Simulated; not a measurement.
# CuCl2 (P4/mmm): further runs

One crystal, CuCl2, is run at these levels: PBEsol; tasks: elastic constants, single point.

All numbers are computed with an electronic-structure code; they aren't measurements. Logs are shortened: lines on timing, memory, paths and dates and some standing lists are left out, and cuts for length are marked.

## Step 1: Starting point

Symmetry: P4/mmm, No. 123, tetragonal system. Conventional cell: a = 4.521 Å, b = 4.521 Å, c = 4.318 Å, α = 90.00°, β = 90.00°, γ = 90.00°. Cu (site symmetry 4/mmm) has 4 Cl at 2.26 Å as nearest neighbours. Cl (site symmetry mmm) has 2 Cu at 2.26 Å as nearest neighbours.

Measurements of this composition are mostly on another form, of space group No. 12.

## Step 2: Elastic constants, PBEsol

input.yaml reads:

```yaml
crystal:
  lattice:
    - [4.520648, 0.0, 0.0]
    - [0.0, 4.520648, 0.0]
    - [0.0, 0.0, 4.317712]
  atoms:
    - { symbol: Cu, position: [0.0, 0.0, 0.0] }
    - { symbol: Cl, position: [0.0, 0.5, 0.0] }
    - { symbol: Cl, position: [0.5, 0.0, 0.0] }
kpoints:
  mp_grid: { grid: [4, 4, 4] }
scf:
  occupations: { method: fermi_dirac, width: 0.05 }
hamiltonian:
  xc: pbesol
  pseudopotentials: { kind: all_electron, lapw: { basis_error: 0.002 } }
output:
  forces: true
  stress: true
elastic:
  mode: relaxed_ion
  stencil: two_point
```

Potentials or basis: all-electron LAPW, scalar-relativistic.

Command:

```bash
dft run input.yaml --threads 2 --pin off --max-ram 8192MiB --backend cpu --events-out ev --progress --plain --runs-dir out
```

What it wrote:

```text
Warning: RAYON_NUM_THREADS=2 ignored (pool sized by the plan → 2); use --threads N
LAPW: plane waves up to 8.930 Å⁻¹, error target 2.0e-3 eV per atom; small_component_spin mean_spin; Cl in spheres of 0.972 Å, 15 of its electrons in bands, Dirac shells []; Cu in spheres of 1.221 Å, 19 of its electrons in bands, Dirac shells [] (how accurate: hamiltonian.pseudopotentials.lapw.basis_error, Limitations)
Engine: dft, aarch64-unknown-linux-gnu
Pseudopotentials: kind: all_electron
Pseudopotential: Cu, LAPW, valence charge 19, lapw/all_electron/scalar/gaussian/Cu, Koelling and Harmon's equation, gaussian nucleus
Pseudopotential: Cl, LAPW, valence charge 15, lapw/all_electron/scalar/gaussian/Cl, Koelling and Harmon's equation, gaussian nucleus
Functional definition: PBEsol
  exchange = pbesol_x
  correlation = pbesol_c
Crystal: 3 atoms, lattice volume = 88.238 Å³
Basis set: ecut = 303.86054420609344 eV, 1053 PW (Γ), exchange–correlation at level 2
Bands: 30, of which v1, the nominal top of the filled ones, is band 25 counted from 1 (24 counted from 0)
Symmetry: 16 space group operations
Space group: P4/mmm (ITA 123), of the structure as read, at distance tolerance 4.5e-5 Å
k-points: 18 of 64
Non-local potential: Cu, projectors of the file, none
Non-local potential: Cl, projectors of the file, none
Initial density: superposition of atomic densities (chi_scale 0.1, normalization cell, long waves kept (reshape's long-wave potential 0.03 eV rms))
Initial wavefunctions: plane waves of lowest kinetic energy (no species holds an atomic orbital)
Functional: x = pbesol(κ = 0.804, μ = 0.12345679012345678), c = pbesol(β = 0.046)
iter 1 solved again at ethr=8.22e-3 eV; its pass at ethr=1.00e-1 eV (dr2=4.03e0 eV) is discarded
SCF iter   1: F=—  HF=-70079.771356 eV  |F-HF|=—  |Δ(HF+E_count)|=         —  Δρ=4.74e-2  dr2=4.03e0  ethr=8.22e-3  ⟨swp⟩=2.0  Hψ=3572  notcnv=0
preconditioner: auto → LDOS  [insulator: Δε(μ)=0.417 eV  Ē_g=10.765 eV  σ=0.050 eV  W_gap=0.73  n_scr=26 (ndim 8)  ℏωp=19.8 eV  f_vac=0.378  D(μ)=1.88/eV (n_scr^D=6)  ε∞_Penn≈4.4  β→1.0]
SCF iter   2: F=—  HF=-70077.805688 eV  |F-HF|=—  |Δ(HF+E_count)|=    1.97e0  Δρ=2.06e-2  dr2=6.06e-1  ethr=8.22e-3  ⟨swp⟩=2.6  Hψ=1549  notcnv=0
SCF iter   3: F=—  HF=-70077.665822 eV  |F-HF|=—  |Δ(HF+E_count)|=   1.40e-1  Δρ=1.16e-2  dr2=1.65e-1  ethr=1.24e-3  ⟨swp⟩=3.1  Hψ=1626  notcnv=0
iter 4 solved again at ethr=1.28e-5 eV; its pass at ethr=3.36e-4 eV (dr2=6.25e-3 eV) is discarded
SCF iter   4: F=—  HF=-70077.395426 eV  |F-HF|=—  |Δ(HF+E_count)|=   2.70e-1  Δρ=3.20e-3  dr2=6.30e-3  ethr=1.28e-5  ⟨swp⟩=2.0  Hψ=2672  notcnv=0
SCF iter   5: F=—  HF=-70077.399103 eV  |F-HF|=—  |Δ(HF+E_count)|=         —  Δρ=9.53e-4  dr2=6.16e-4  ethr=1.28e-5  ⟨swp⟩=3.0  Hψ=1615  notcnv=0
the basis was enlarged: its passes take 259.4 KiB over the memory plan, 2 of 2 planned eigensolver slots
SCF iter   6: F=—  HF=-70077.399263 eV  |F-HF|=—  |Δ(HF+E_count)|=   1.60e-4  Δρ=1.66e-4  dr2=1.73e-5  ethr=1.26e-6  ⟨swp⟩=2.5  Hψ=1454  notcnv=0
SCF iter   7: F=—  HF=-70077.399277 eV  |F-HF|=—  |Δ(HF+E_count)|=   1.45e-5  Δρ=4.66e-5  dr2=1.62e-6  ethr=3.52e-8  ⟨swp⟩=2.4  Hψ=1448  notcnv=0
SCF iter   8: F=—  HF=-70077.399278 eV  |F-HF|=—  |Δ(HF+E_count)|=   1.17e-6  Δρ=1.26e-5  dr2=1.41e-7  ethr=3.30e-9  ⟨swp⟩=3.0  Hψ=1525  notcnv=0
SCF iter   9: F=—  HF=-70077.399278 eV  |F-HF|=—  |Δ(HF+E_count)|=   4.31e-9  Δρ=2.97e-6  dr2=7.45e-9  ethr=2.88e-10  ⟨swp⟩=2.0  Hψ=1437  notcnv=0
SCF iter  10: F=—  HF=-70077.399278 eV  |F-HF|=—  |Δ(HF+E_count)|=  3.35e-10  Δρ=3.91e-7  dr2=9.83e-11  ethr=1.52e-11  ⟨swp⟩=2.5  Hψ=1446  notcnv=0
SCF iter  11: F=—  HF=-70077.399278 eV  |F-HF|=—  |Δ(HF+E_count)|=  7.28e-11  Δρ=5.55e-8  dr2=2.44e-12  ethr=4.32e-12 (applied; sched 1.00e-12)  ⟨swp⟩=2.0  Hψ=1437  notcnv=0
SCF iter  12: F=-70077.399278 eV  HF=-70077.399278 eV  |F-HF|=5.82e-11  |Δ(HF+E_count)|=  7.28e-11  Δρ=3.83e-9  dr2=5.82e-15  ethr=4.32e-12 (applied; sched 1.00e-12)  ⟨swp⟩=2.0  Hψ=1437  notcnv=0
SCF 1 converged in 12 iterations: F = -70077.399278 eV  dr2 = 5.82e-15
Crystal: 3 atoms, lattice volume = 88.061 Å³
Basis set: ecut = 304.2663680466636 eV, 1053 PW (Γ), exchange–correlation at level 2
Symmetry: 8 space group operations
k-points: 27 of 64
Initial density: handed on by an earlier stage of this run
Initial wavefunctions: plane waves of lowest kinetic energy (no species holds an atomic orbital; no wavefunctions were taken with the density)
iter 1 solved again at ethr=3.21e-8 eV; its pass at ethr=1.00e-1 eV (dr2=1.57e-5 eV) is discarded
SCF iter   1: F=—  HF=-70077.402224 eV  |F-HF|=—  |Δ(HF+E_count)|=         —  Δρ=1.00e-4  dr2=9.25e-6  ethr=3.21e-8  ⟨swp⟩=6.9  Hψ=7653  notcnv=0
[... 101 lines left out ...]
SCF iter   7: F=—  HF=-70077.399276 eV  |F-HF|=—  |Δ(HF+E_count)|=  5.82e-11  Δρ=8.11e-9  dr2=3.37e-14  ethr=4.32e-12 (applied; sched 1.00e-12)  ⟨swp⟩=2.0  Hψ=1677  notcnv=0
SCF iter   8: F=-70077.399276 eV  HF=-70077.399276 eV  |F-HF|=4.37e-11  |Δ(HF+E_count)|=  7.28e-11  Δρ=3.74e-9  dr2=6.06e-15  ethr=4.32e-12 (applied; sched 1.00e-12)  ⟨swp⟩=2.0  Hψ=1677  notcnv=0
SCF 9 converged in 8 iterations: F = -70077.399276 eV  dr2 = 6.06e-15
SCF converged after 12 iterations
Free energy (F): -70077.399278 eV
Harris-Foulkes:  -70077.399278 eV  (|F-HF|=5.82e-11)
Internal energy: -70077.378670 eV  (E = F + TS)
E sigma→0 (E₀):  -70077.388974 eV
Entropy (-TS):   -0.020609 eV (-6.870 meV/atom)
Fermi energy:    1.553430 eV
--- Per-component energies (eV) ---
  E_band       = -3859.038114
  E_kinetic    = 70967.752838
  E_xc         = -3297.270222
  E_electrostatic = -137747.861285  (all electrons and nuclei)
  E_smearing   = -0.020609  (= −TS)
  E_closure    = 0.000000  (closes the sum)
  E_atoms      = -70068.325748  (free atoms, spherical and without spin; not in F)
  Σ components = -70077.399278   (vs F -70077.399278, Δ=0.00e0)
  Basis errors (estimates in eV, not in F): energy 1.0e-3 per atom: plane waves 9.4e-4 (5.9e-4 summed), levels above the bands 2.9e-82, relativity 1.0e-7, radial functions 6.7e-5, core shells 4.9e-10; eigenvalues (radial functions only) 3.8e-6; not estimated: angular momenta, meshes, grids; target (lapw.basis_error) 2.0e-3; muffin-tin radii Cl 0.972 Å, Cu 1.221 Å
--- Forces (eV/Å), atoms counted from 1 ---
  atom   1  Cu     0.00000000    -0.00000000     0.00000000
  atom   2  Cl     0.00000000     0.00000000     0.00000000
  atom   3  Cl     0.00000000     0.00000000     0.00000000
  max |Σ_I F_I| component: 5.57e-30 eV/Å
--- Stress (GPa, compression-positive) ---
       -2.780674       0.000000       0.000000
        0.000000      -2.780674       0.000000
        0.000000       0.000000       0.092084
  P = ⅓ Tr σ = -1.8231 GPa (-18.231 kbar)
--- Band table (eV; the first three rows and the last of 18) ---
  k-point 0: bands = ["-243.3540", "-243.3540", "-182.7152", "-182.7152", "-182.4954", "-182.4954", "-182.4922", "-182.4922", "-110.1954", "-67.9133", "-67.9133", "-67.3784", "-13.3346", "-12.1885", "-2.6094", "-2.6094", "-0.8908", "-0.7106", "-0.6032", "-0.4614", "-0.4614", "-0.3330", "0.4712", "0.6108", "0.6108", "3.8902", "7.6055", "10.6212", "11.4481", "11.6351"]
[... 3 lines left out ...]
--- Elastic constants: 4 strain directions × 2 members + reference (group order 16) ---
  dense FFT box of the reference and of every strained cell: 30×30×30
  strains applied: 11, 33, 23, 12; error gains: componentwise 1.00 (the most a stress slope's error grows in a printed constant), spectral 1.41 (1 for all six strains in a standard setting)
  C = ∂σ_k/∂η_j (tension-positive GPa; Voigt order 11 22 33 23 13 12):
       109.048     35.248     -3.272      0.000      0.000     -0.000
        35.248    109.048     -3.272      0.000      0.000     -0.000
        -0.400     -0.400      1.399      0.000      0.000      0.000
         0.000      0.000      0.000      0.698      0.000      0.000
         0.000      0.000      0.000      0.000      0.698      0.000
        -0.000     -0.000      0.000      0.000      0.000      3.294
  reference stress σ⁰ (GPa):      2.781      2.781     -0.092      0.000      0.000      0.000
  no Pulay correction (none for the plane-wave cutoff is built on LAPW): the batch's stresses and constants are at fixed plane waves
  C* (energy form; C + prestress term) asymmetry max|C*_kj − C*_jk| = 1.207e-3 GPa — a small one proves nothing (zero by symmetry where the batch's group is 432, −43m or m−3m); a large one is finite-difference/SCF noise where every solve meets its electron count
  moduli (Voigt/Reuss/Hill, GPa): K = 31.41/1.26/16.33   G = 13.47/1.20/7.33   E = 19.14   ν = 0.305
  mechanically stable: yes (min eigenvalue of sym C = 0.70 GPa)
  where every solve meets its electron count the energy-path curvature estimates C_jj along a normal strain and C_jj − ¼(σ⁰_aa + σ⁰_bb) along a shear (ab), closely only under elastic.basis: deformed
  strain η (Voigt 11):  stress-route row diagonal C_11 = 109.05 GPa, energy-path curvature d²(F+E_count)/dδ²/Ω₀ = 109.05 GPa
         δ    σ_11 (GPa)             F (eV)   n_scf  n_hpsi   n_pw
    -2.000e-3       2.5601      -70077.4022200      11   31645   1084   relax 0 steps, max|allowed force component| 8.41e-30 eV/Å
     2.000e-3       2.9963      -70077.3960964      11   31424   1084   relax 0 steps, max|allowed force component| 5.52e-30 eV/Å
  strain η (Voigt 33):  stress-route row diagonal C_33 = 1.40 GPa, energy-path curvature d²(F+E_count)/dδ²/Ω₀ = 1.40 GPa
         δ    σ_33 (GPa)             F (eV)   n_scf  n_hpsi   n_pw
    -2.000e-3      -0.0949      -70077.3991754       8   16445   1084   relax 0 steps, max|allowed force component| 2.50e-30 eV/Å
     2.000e-3      -0.0893      -70077.3993782       8   16443   1084   relax 0 steps, max|allowed force component| 2.10e-30 eV/Å
  strain η (Voigt 23):  stress-route row diagonal C_44 = 0.70 GPa, energy-path curvature d²(F+E_count)/dδ²/Ω₀ = 0.03 GPa
         δ    σ_23 (GPa)             F (eV)   n_scf  n_hpsi   n_pw
    -2.000e-3      -0.0014      -70077.3992783       8   27992   1084   relax 0 steps, max|allowed force component| 0.00e0 eV/Å
     2.000e-3       0.0014      -70077.3992783       8   27989   1084   relax 0 steps, max|allowed force component| 0.00e0 eV/Å
  strain η (Voigt 12):  stress-route row diagonal C_66 = 3.29 GPa, energy-path curvature d²(F+E_count)/dδ²/Ω₀ = 1.90 GPa
         δ    σ_12 (GPa)             F (eV)   n_scf  n_hpsi   n_pw
    -2.000e-3      -0.0066      -70077.3992762       7   17942   1084   relax 0 steps, max|allowed force component| 2.55e-30 eV/Å
     2.000e-3       0.0066      -70077.3992762       8   19622   1084   relax 0 steps, max|allowed force component| 2.09e-30 eV/Å
```

Wall time 57 s (2 threads of Arm Neoverse V2, shared host); peak memory 0.42 GiB.

What came out:

```
Free energy            : -70077.3993 eV
Pressure               : -1.8 GPa
Band gap on the k mesh : none (metal or under the smearing width)
Voigt bulk modulus     : 31 GPa
```

Elastic tensor in Voigt notation (GPa, in the Cartesian axes of the cell as first typed):
```
109  35  -3   0   0   0
 35 109  -3   0   0   0
  0   0   1   0   0   0
  0   0   0   1   0   0
  0   0   0   0   1   0
  0   0   0   0   0   3
```

Caveat: the k mesh is coarse (spacing up to 0.36 Å⁻¹), so the values aren't converged; the k mesh is thin for a metal, which can move the energy by tens of meV per atom; a metal's response needs a denser mesh; elastic constants of metals need much finer meshes, so these are rough; this functional lacks dispersion, which binds the layers, so the pressure and a relaxed spacing across them are unreliable; an odd number of electrons without spin polarisation forces a metal; a magnetic or distorted state may lie lower; the run has no spin polarisation; semilocal functionals often make such compounds metallic where correlation or magnetic order opens a gap, which also shifts bond lengths.

(Part 1 of 2 ends here.)
